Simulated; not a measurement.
An input for the program (NiO2):

File input.yaml:

```yaml
crystal:
  lattice:
    - [1.3831788867, 0.7985787026, 6.8800359748]
    - [-1.3831788867, 0.7985787026, 6.8800359748]
    - [0.0, -1.5971574051, 6.8800359748]
  atoms:
    - { symbol: Ni, spin: 1.0, position_ang: [0.0, 0.0, 0.0] }
    - { symbol: O, position_ang: [0.0, 0.0, 7.818245841] }
    - { symbol: O, position_ang: [0.0, 0.0, 12.821862084] }
hamiltonian:
  xc: pbe
  pseudopotentials: { kind: paw, source: jth }
  hubbard: { sites: [{ species: Ni, l: d, u_eff: 5.0 }], double_counting: amf }
magnetization:
  spin_polarized: true
kpoints:
  mp_grid: { grid: [11, 11, 11] }
scf:
  occupations: { method: methfessel_paxton, width: 0.1 }
  n_extra_bands: 12
output:
  eigenvalues: true
  optics: { e_range: [0, 14], sigma: 0.2, nscf_kmesh: { grid: [15, 15, 15] } }
```

Potentials or basis: JTH PAW.

Command:

```bash
$ dft run input.yaml --threads 2 --pin off --max-ram 5120MiB --backend cpu --events-out ev --progress --plain --runs-dir out
```

Task: How does this run end?

Result: The run stopped without a result. It printed:

Output:

```text
[... 18 lines left out ...]
`optics mesh` follows the SCF: where the deck gives it k-points, a mesh or a band count of its own, those are what to reduce (not on a resume, whose deck is fixed)
memory limit exceeded: the `cold-start seed` phase of `optics mesh` needs 5.68 GiB against the run's memory maximum of 5.00 GiB; largest carriers: wavefunctions 3.37 GiB, hubbard atomic tables 1.12 GiB, source scf tables 0.62 GiB, unmodelled-tail allowance 0.30 GiB, plane-wave basis 0.25 GiB; a later phase of this entry needs more than this one; wavefunction blocks cannot be spilled: a non-self-consistent pass keeps every wavefunction block in memory
```

The run behind this (3 atoms in its input) lasted 2.1 s of wall time on 2 threads of Intel Xeon Platinum 8559C (Emerald Rapids). The host was shared, so the time is rough. The program was a development build.
